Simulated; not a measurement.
Wanted: the native input for a run.

```yaml
Task: single point
Functional: PBE
Potentials_or_basis: built-in PAW
Cutoff: "420 eV (not typed: the program's choice for these potentials)"
k_mesh: 10 × 10 × 3
Occupations: fermi-dirac, width 0.05 eV
Spin: collinear spin, ferromagnetic start
Starting_moments: "[3.0, 3.0, 3.0, 3.0] μB"
Fixed_moment: 12 μB
```

The system is Co.

```
Co
1.0
     2.47056    0.00000    0.00000
    -1.23528    2.13957    0.00000
     0.00000    0.00000    8.08823
Co
4
Direct
  0.66667 0.33333 0.75000
  0.00000 0.00000 0.50000
  0.33333 0.66667 0.25000
  0.00000 0.00000 0.00000
```

These files were run (other wordings do the same):

input.yaml

```yaml
crystal:
  lattice:
    - [2.4705617809, 0.0, 0.0]
    - [-1.2352808905, 2.1395692639, 0.0]
    - [0.0, 0.0, 8.0882338]
  atoms:
    - { symbol: Co, position: [0.6666666667, 0.3333333333, 0.75], spin: 3.0 }
    - { symbol: Co, position: [0.0, 0.0, 0.5], spin: 3.0 }
    - { symbol: Co, position: [0.3333333333, 0.6666666667, 0.25], spin: 3.0 }
    - { symbol: Co, position: [0.0, 0.0, 0.0], spin: 3.0 }
hamiltonian:
  xc: pbe
  pseudopotentials: { kind: paw }
magnetization:
  spin_polarized: true
  initial_magnetization: 12.0
  spin_locking: { lock_magnetization: hard }
kpoints:
  mp_grid: { grid: [10, 10, 3] }
scf:
  occupations: { method: fermi_dirac, width: 0.05 }
  lower_state_search: "off"
output:
  forces: true
  stress: true
  eigenvalues: true
```

Potentials or basis: built-in PAW.

Command:

```console
$ dft run input.yaml --threads 2 --pin off --max-ram 5632MiB --backend cpu --events-out ev --progress --plain --runs-dir out
```

It gave:

```yaml
Pressure: 50.2 GPa
Net_moment: 12.00 μB per cell
Absolute_moment: 12.00 μB per cell
Site_moments: Co +2.80, +2.78 μB
```

Caveat: the pressure on the cell as given is tens of GPa; the total moment is fixed, so each spin has its own Fermi level; the thresholds are loose for stress.

Run time: 4.2 s on 2 threads of Arm Neoverse V1, on a shared host, peak memory 0.34 GiB.
